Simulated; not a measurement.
# GeS2: from bands to localised orbitals, part 2 of 4

Where do the localised orbitals of GeS2 sit, how far are they spread, and how do the settings change that? The runs, in order: PBE, anion s p, 4×4×4; PBE, anion s p, 6×6×6; PBE, anion p, 4×4×4; PBE, all s p, disentangled, 4×4×4; r2SCAN, anion s p, 4×4×4; r2SCAN, all s p, disentangled, 4×4×4; r2SCAN, anion p, 4×4×4 (level, trial orbitals, Wannier mesh).

Plane waves, PAW.

**4. PBE, anion p, 4×4×4**

The input, input.yaml:

```yaml
crystal:
  lattice:
    - [-2.8414784784, 2.8414784784, 4.5035840219]
    - [2.8414784784, -2.8414784784, 4.5035840219]
    - [2.8414784784, 2.8414784784, -4.5035840219]
  atoms:
    - { symbol: Ge, position: [0.0, 0.0, 0.0] }
    - { symbol: Ge, position: [0.75, 0.25, 0.5] }
    - { symbol: S, position: [0.375, 0.3529674954, 0.4779674954] }
    - { symbol: S, position: [0.6470325046, 0.125, 0.0220325046] }
    - { symbol: S, position: [0.875, 0.8970325046, 0.5220325046] }
    - { symbol: S, position: [0.1029674954, 0.625, 0.9779674954] }
kpoints:
  mp_grid: { grid: [6, 6, 6] }
  band_path:
    path:
      - [[0.0, 0.0, 0.0], [9.52647861214e-18, -9.52647861214e-18, 0.5], [0.25, 0.25, 0.25], [-2.69082023326e-17, 0.5, 2.69082023326e-17], [0.0, 0.0, 0.0], [0.5, 0.5, -0.5], [0.3495204225724, 0.6504795774276, -0.3495204225724]]
      - [[-0.3495204225724, 0.3495204225724, 0.3495204225724], [0.0, 0.0, 0.0]]
      - [[9.52647861214e-18, -9.52647861214e-18, 0.5], [-0.1990408451449, 0.1990408451449, 0.5]]
      - [[0.5, 0.5, -0.1990408451449], [0.5, 0.5, -0.5]]
    npoints: 10
hamiltonian:
  xc: pbe
scf:
  occupations: { method: fixed }
  n_extra_bands: 6
output:
  forces: false
  stress: false
  eigenvalues: true
  wannier:
    kmesh: [4, 4, 4]
    projections: [{ species: S, l: p, shell: 3 }]
    minimise: true
    write_hr: true
    conv_tol: 1.0e-08
    max_iter: 3000
  write_density: true
  write_potential: true
  elf: true
  volumetric_format: npy
```

Launch:

```console
$ dft run input.yaml --threads 2 --pin off --max-ram 20275MiB --backend cpu --events-out ev --progress --plain --runs-dir out
```

Standard output:

```text
scf.n_extra_bands = 6 over 26 filled bands (N_el = 52.0): the run solves 32 bands
Engine: dft, x86_64-unknown-linux-gnu
Pseudopotentials: kind: paw
Pseudopotential: Ge, paw, valence charge 14, recommended cutoff 420 eV (normal), Ge.paw
Pseudopotential: S, paw, valence charge 6, recommended cutoff 420 eV (normal), S.paw
Functional definition: PBE
  parameter kappa = 0.804
  parameter beta = 0.06672455060314922
  exchange = pbe_x(kappa = kappa, mu = beta*pi^2/3)
  correlation = pbe_c(beta = beta)
Crystal: 6 atoms, lattice volume = 145.448 Å³
Basis set: ecut = 420 eV, 2855 PW (Γ)
Bands: 32, of which v1, the nominal top of the filled ones, is band 26 counted from 1 (25 counted from 0)
Symmetry: 8 space group operations
Space group: I-42d (ITA 122), of the structure as read, at distance tolerance 5.3e-5 Å
k-points: 30 of 216 (time reversal used)
Non-local potential: Ge, projectors of the file, l = 0: 2, l = 1: 2, l = 2: 3, l = 3: 1
Non-local potential: S, projectors of the file, l = 0: 2, l = 1: 2, l = 2: 2
PAW form: soft (Blöchl's): semilocal exchange-correlation on the pseudo side does not see the compensation charge
PAW one-centre angular grid: Ge, 590 points (default); XC on 64 Gauss nodes
PAW one-centre angular grid: S, 110 points (default); XC on 64 Gauss nodes
Initial density: superposition of atomic densities (neutral atoms: chi_scale 0, normalization atom), corrected by the library's trained network
Initial wavefunctions: pseudopotential atomic-orbital guess
Functional: x = pbe(κ = 0.804, μ = 0.2195149727645171), c = pbe(β = 0.06672455060314922)
SCF iter   1: F=—  HF=-12200.075001 eV  |F-HF|=—  |Δ(HF+E_count)|=         —  Δρ=1.12e-3  dr2=1.39e-3  ethr=1.77e-3  ⟨swp⟩=5.0  Hψ=3602  notcnv=0  defer=118
preconditioner: auto → Resta (q_TF=auto, 2.298 Å⁻¹)  ε∞=4.3  [insulator: Δε(μ)=2.622 eV  Ē_g=9.596 eV  n_scr=26 (ndim 8)  ℏωp=17.4 eV  f_vac=0.055  ε∞_Penn≈4.3]
SCF iter   2: F=—  HF=-12200.072911 eV  |F-HF|=—  |Δ(HF+E_count)|=   2.09e-3  Δρ=7.20e-4  dr2=4.48e-4  ethr=2.68e-6  ⟨swp⟩=2.0  Hψ=2040  notcnv=0  defer=120
SCF iter   3: F=—  HF=-12200.073039 eV  |F-HF|=—  |Δ(HF+E_count)|=   1.28e-4  Δρ=2.83e-4  dr2=8.06e-5  ethr=8.61e-7  ⟨swp⟩=2.5  Hψ=1717  notcnv=0  defer=120
SCF iter   4: F=—  HF=-12200.073194 eV  |F-HF|=—  |Δ(HF+E_count)|=   1.55e-4  Δρ=9.70e-5  dr2=8.37e-6  ethr=1.55e-7  ⟨swp⟩=2.0  Hψ=1395  notcnv=0  defer=118
SCF iter   5: F=—  HF=-12200.073197 eV  |F-HF|=—  |Δ(HF+E_count)|=   2.95e-6  Δρ=2.85e-5  dr2=1.02e-6  ethr=1.61e-8  ⟨swp⟩=2.0  Hψ=1693  notcnv=0  defer=119
SCF iter   6: F=-12200.073198 eV  HF=-12200.073198 eV  |F-HF|=7.59e-9  |Δ(HF+E_count)|=   3.69e-7  Δρ=8.46e-6  dr2=8.69e-8  ethr=1.92e-10  ⟨swp⟩=7.0  Hψ=4141  notcnv=0
SCF 1 converged in 6 iterations: F = -12200.073198 eV  dr2 = 8.69e-8
NSCF: frozen V_eff on 94 k-points
NSCF: frozen V_eff on 16 k-points
the Wannier pass solved 16 of the 64 points of its mesh, and has the states at the others by symmetry: states obtained by the crystal's operations at points that were solved too leave a residual of 2.56e-13 eV (read by the count's bands and the next), within 8.33e-6 eV
SCF converged after 6 iterations
Free energy (F): -12200.073198 eV
Harris-Foulkes:  -12200.073198 eV  (|F-HF|=7.59e-9)
Internal energy: -12200.073198 eV  (E = F + TS)
E sigma→0 (E₀):  -12200.073198 eV
Fermi energy:    3.940076 eV
--- Per-component energies (eV) ---
  E_band       = -449.403798
  E_kinetic    = 647.146385
  E_local      = -6683.951688  (includes V_loc(G=0)·N_el)
  E_nonlocal   = 956.946288
  E_hartree    = 2879.547864
  E_xc         = -537.255407
  E_vxc        = -475.856095  (∫ρ·V_xc dr)
  E_paw        = -6445.383204  (= ΣΔE_a)
  E_vpaw       = -652.801950  (= ΣTr[D̂ρ^β])
  E_aug_tail   = 0.000609  (compensation charges beyond the density's cutoff)
  E_ewald      = -3017.124045
  E_smearing   = -0.000000  (= −TS)
  E_closure    = 0.000000  (closes the sum)
  Σ components = -12200.073198   (vs F -12200.073198, Δ=0.00e0)
--- Band table (eV; the first three rows and the last of 30) ---
  k-point 0: bands = ["-20.4437", "-20.4294", "-20.4294", "-20.4248", "-20.4082", "-20.4082", "-20.3801", "-20.3800", "-20.3730", "-20.3704", "-10.1812", "-7.7881", "-7.7881", "-7.3317", "-5.0324", "-0.9966", "-0.6505", "-0.6505", "0.2701", "0.8504", "2.3845", "2.4280", "2.4280", "3.5945", "3.5945", "3.9401", "6.6568", "7.2749", "7.3529", "9.2743", "9.2743", "9.9876"]
  k-point 1: bands = ["-20.4431", "-20.4313", "-20.4279", "-20.4231", "-20.4095", "-20.4095", "-20.3796", "-20.3789", "-20.3735", "-20.3707", "-10.0506", "-8.0374", "-7.8224", "-7.4082", "-4.7448", "-1.6760", "-0.5086", "0.0165", "0.4856", "0.7525", "2.4436", "2.4586", "2.5907", "3.1918", "3.5156", "3.6841", "7.0046", "7.3240", "7.8168", "9.0713", "9.4088", "10.0038"]
  k-point 2: bands = ["-20.4412", "-20.4347", "-20.4240", "-20.4203", "-20.4131", "-20.4126", "-20.3783", "-20.3763", "-20.3747", "-20.3718", "-9.6835", "-8.5654", "-7.8620", "-7.6109", "-4.0883", "-2.4857", "-0.0862", "0.4101", "0.5865", "1.0932", "1.9056", "2.4929", "3.0267", "3.2001", "3.4800", "3.5230", "6.9684", "7.1353", "8.3020", "8.9872", "9.3376", "9.7709"]
  k-point 29: bands = ["-20.4341", "-20.4341", "-20.4318", "-20.4318", "-20.4055", "-20.4055", "-20.3788", "-20.3788", "-20.3731", "-20.3731", "-9.1449", "-9.1449", "-7.8778", "-7.8778", "-3.0629", "-3.0629", "0.1583", "0.1583", "1.8523", "1.8523", "2.0341", "2.0341", "2.1958", "2.1958", "3.6447", "3.6447", "6.5621", "6.5621", "7.6327", "7.6327", "9.3588", "9.3588"]
Wannier search: line search 1 of at most 3000: gauge-dependent spread (as the search counts it) 1.4708961 Å², largest recent change 5.6e-1 Å² and fall left 1.4e-3 Å² against conv_tol 1.0e-8 Å², 0 stops escaped
```

It took 11 s on 2 threads of AMD EPYC 7R13 (Zen 3), shared host; peak memory 0.74 GiB.

wannier.win names the bands that the functions span: 15-26 (counted from 1; 26 are filled).

The head of wannier.spreads.toml:

```toml
omega_i_ang2 = 25.172879618033164
omega_d_ang2 = 0.006889740418129031
omega_od_ang2 = 0.8681816345386139
omega_total_ang2 = 26.047950992989907
least_projectability = 0.47529180672892835
b_vectors_match_mmn = true
n_iter = 28
converged = true
rejected_fitted_steps = 2
```

The functions (centres in Å, on-site energies from the top of the filled bands):

| n | x | y | z | spread (Å²) | on-site (eV) | nearest atoms | distance (Å) |
| --- | --- | --- | --- | --- | --- | --- | --- |
| 1 | 1.149 | 1.421 | 1.126 | 1.913 | -1.159 | S3 | 0.15 |
| 2 | 1.012 | 1.187 | 0.946 | 2.299 | -3.691 | S3 | 0.41 |
| 3 | 1.012 | 1.654 | 1.306 | 2.299 | -3.691 | S3 | 0.41 |
| 4 | -1.421 | 1.692 | 3.378 | 1.913 | -1.159 | S4 | 0.15 |
| 5 | -1.187 | 1.829 | 3.198 | 2.299 | -3.691 | S4 | 0.41 |
| 6 | -1.654 | 1.829 | 3.557 | 2.299 | -3.691 | S4 | 0.41 |
| 7 | 1.692 | 1.421 | 5.629 | 1.913 | -1.159 | S5 | 0.15 |
| 8 | 1.829 | 1.187 | 5.809 | 2.299 | -3.691 | S5 | 0.41 |
| 9 | 1.829 | 1.654 | 5.450 | 2.299 | -3.691 | S5 | 0.41 |
| 10 | 4.496 | 1.012 | -0.946 | 2.299 | -3.691 | S6 | 0.41 |
| 11 | 4.029 | 1.012 | -1.306 | 2.299 | -3.691 | S6 | 0.41 |
| 12 | 4.262 | 1.149 | -1.126 | 1.913 | -1.159 | S6 | 0.15 |

The largest hoppings ⟨m, 0|H|n, R⟩, one of each Hermitian pair (signs follow the phases of the functions):

| m | n | R | distance (Å) | t (eV) |
| --- | --- | --- | --- | --- |
| 9 | 6 | 0 1 1 | 2.91 | -1.039 |
| 10 | 2 | 0 1 1 | 2.91 | 1.039 |
| 8 | 11 | 1 1 0 | 2.91 | 1.039 |
| 8 | 5 | 0 1 0 | 2.91 | -1.039 |
| 3 | 5 | 0 0 0 | 2.91 | -1.039 |
| 3 | 11 | 1 0 0 | 2.91 | 1.039 |
| 9 | 10 | 1 0 0 | 2.91 | -1.039 |
| 6 | 2 | 1 0 0 | 2.91 | 1.039 |
| 5 | 11 | 1 0 0 | 3.12 | 0.928 |
| 6 | 10 | 1 -1 -1 | 3.12 | -0.928 |
| 9 | 2 | 1 1 1 | 3.12 | 0.928 |
| 8 | 3 | 0 1 0 | 3.12 | -0.928 |
| 10 | 11 | 0 0 0 | 0.59 | -0.900 |
| 8 | 9 | 0 0 0 | 0.59 | 0.900 |

Interpolated bands at the corners of the path, eV from the top of the filled bands (the lowest 4 left out):

| point | e5 | e6 | e7 | e8 | e9 | e10 | e11 | e12 |
| --- | --- | --- | --- | --- | --- | --- | --- | --- |
| Γ | -3.67 | -3.09 | -1.56 | -1.51 | -1.51 | -0.35 | -0.35 | 0.00 |
| X | -2.98 | -2.98 | -1.85 | -1.85 | -0.74 | -0.74 | -0.21 | -0.21 |
| P | -2.39 | -2.39 | -2.11 | -2.11 | -0.53 | -0.53 | -0.49 | -0.49 |
| N | -2.68 | -2.52 | -2.37 | -2.10 | -0.91 | -0.86 | -0.39 | -0.27 |
| Γ | -3.67 | -3.09 | -1.56 | -1.51 | -1.51 | -0.35 | -0.35 | 0.00 |
| M | -2.09 | -2.09 | -1.91 | -1.91 | -1.74 | -1.74 | -0.30 | -0.30 |
| S | -2.73 | -2.61 | -1.95 | -1.89 | -1.43 | -0.74 | -0.57 | -0.08 |
| S_0 | -2.73 | -2.61 | -1.95 | -1.89 | -1.43 | -0.74 | -0.57 | -0.08 |
| Γ | -3.67 | -3.09 | -1.56 | -1.51 | -1.51 | -0.35 | -0.35 | 0.00 |
| X | -2.98 | -2.98 | -1.85 | -1.85 | -0.74 | -0.74 | -0.21 | -0.21 |
| R | -2.80 | -2.80 | -1.93 | -1.93 | -0.88 | -0.88 | -0.26 | -0.26 |
| G | -2.80 | -2.80 | -1.93 | -1.93 | -0.88 | -0.88 | -0.26 | -0.26 |
| M | -2.09 | -2.09 | -1.91 | -1.91 | -1.74 | -1.74 | -0.30 | -0.30 |

Along the path each interpolated band stays within 0.01, 0.01, 0.00, 0.00, 0.01, 0.01, 0.01, 0.01, 0.01, 0.02, 0.01, 0.02 eV of the nearest computed level, from the lowest band up.

(Continued in part 3 of 4.)
